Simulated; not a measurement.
Crystal: ZrS.

```xyz
2
Lattice="0.0000 2.6250 2.6250 2.6250 0.0000 2.6250 2.6250 2.6250 0.0000" Properties=species:S:1:pos:R:3 pbc="T T T"
Zr    0.0000    0.0000    0.0000
S     2.6250    2.6250    2.6250
```

```yaml
Program: an electronic-structure code
Task: relaxation of cell and atoms
Functional: revPBE
Dispersion: D3(BJ)
Potentials_or_basis: built-in PAW
Cutoff: "420 eV (not typed: the program's choice for these potentials)"
k_mesh: 9 × 9 × 9
Occupations: fermi-dirac, width 0.05 eV
Spin: no spin polarisation
```

At the start: volume 18.09 Å³/atom.

Question: Where does the relaxation end?

Answer: It ends after 5 steps and the volume is 16.92 Å³/atom (-6.5 %); space group Fm-3m (No. 225, to 0.05 Å).

Step by step:
| step | energy change (eV) | largest force (eV/Å) | volume (Å³) |
| --- | --- | --- | --- |
| 1 | 0.0000 | 0.0000 | 36.18 |
| 2 | -0.0407 | 0.0000 | 32.47 |
| 3 | -0.0677 | 0.0000 | 33.99 |
| 4 | -0.0681 | 0.0000 | 33.83 |
| 5 | -0.0677 | 0.0000 | 33.83 |

Final structure:
```xyz
2
Lattice="0.0000 2.5671 2.5671 2.5671 0.0000 2.5671 2.5671 2.5671 0.0000" Properties=species:S:1:pos:R:3 pbc="T T T"
Zr    0.0000    0.0000    0.0000
S     2.5671    2.5671    2.5671
```

Caveat: the plane-wave basis is chosen anew once the cell has moved, so the energies of steps on either side of that aren't comparable; the PAW data sets come from PBE, with cores solved anew for the run's functional, which leaves a small shift of forces and pressure.

The revPBE+D3(BJ) cell relaxation behind this (2 atoms in its input) took 3.4 s of wall time on 2 threads of Intel Xeon 6975P-C (Granite Rapids), with a peak memory of 0.37 GiB. The command was `dft run input.yaml --threads 2 --pin off --max-ram 5632MiB --backend cpu --events-out ev --progress --plain --runs-dir out`. The host was shared with other jobs. The program was a development build.
